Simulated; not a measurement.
Crystal: NaFeO2.

```
Fe Na O
1.0
     1.50900    0.87122    5.33705
    -1.50900    0.87122    5.33705
     0.00000   -1.74245    5.33705
Fe Na O
1 1 2
Direct
  0.50000 0.50000 0.50000
  0.00000 0.00000 0.00000
  0.23486 0.23486 0.23486
  0.76514 0.76514 0.76514
```

The cell is a database's computed one.

Base run:

| Property | Result |
| --- | --- |
| Program | unnamed code |
| Functional | PBE |
| Potentials or basis | built-in PAW |
| Cutoff | 420 eV (not typed: the program's choice for these potentials) |
| k mesh | 7 × 7 × 7 |
| Occupations | fermi-dirac, width 0.05 eV |
| Spin | collinear spin, ferromagnetic start |
| Starting moments | [3.0, 0.0, 0.0, 0.0] μB |
| Hubbard terms | Fe d U = 5 eV |

Its results: band gap on the k mesh 1.77 eV, indirect (least direct gap 1.94 eV); pressure 7.4 GPa; net moment 5.00 μB per cell; site moments Fe +3.97; Na +0.01; O +0.31 μB; largest force 0.203 eV/Å.

Question: The run is repeated on the same cell with these changes: hubbard terms from Fe d U = 5 eV to Fe d U = 8 eV. What comes out?

Answer: Band gap on the k mesh 2.68 eV, indirect (least direct gap 2.86 eV); pressure 8.4 GPa; net moment 5.00 μB per cell; site moments Fe +4.05; Na +0.01; O +0.26 μB; largest force 0.211 eV/Å.

Caveats: the magnetic or orbital state may not be the lowest; odd divisions of the mesh miss points on the zone boundary, where band edges often lie, so the gap on the mesh can be too wide; a cell with one magnetic atom can't hold antiferromagnetic order, which such compounds often take.

A k mesh can miss the band edges.

Timing: two timed runs behind this (inputs of 4 atoms) took 9.8 s of wall time each, on 2 threads of Arm Neoverse V1. Launch command: `dft run input.yaml --threads 2 --pin off --max-ram 5632MiB --backend cpu --events-out ev --progress --plain --runs-dir out`. The hosts were shared with other jobs. The program was a development build.
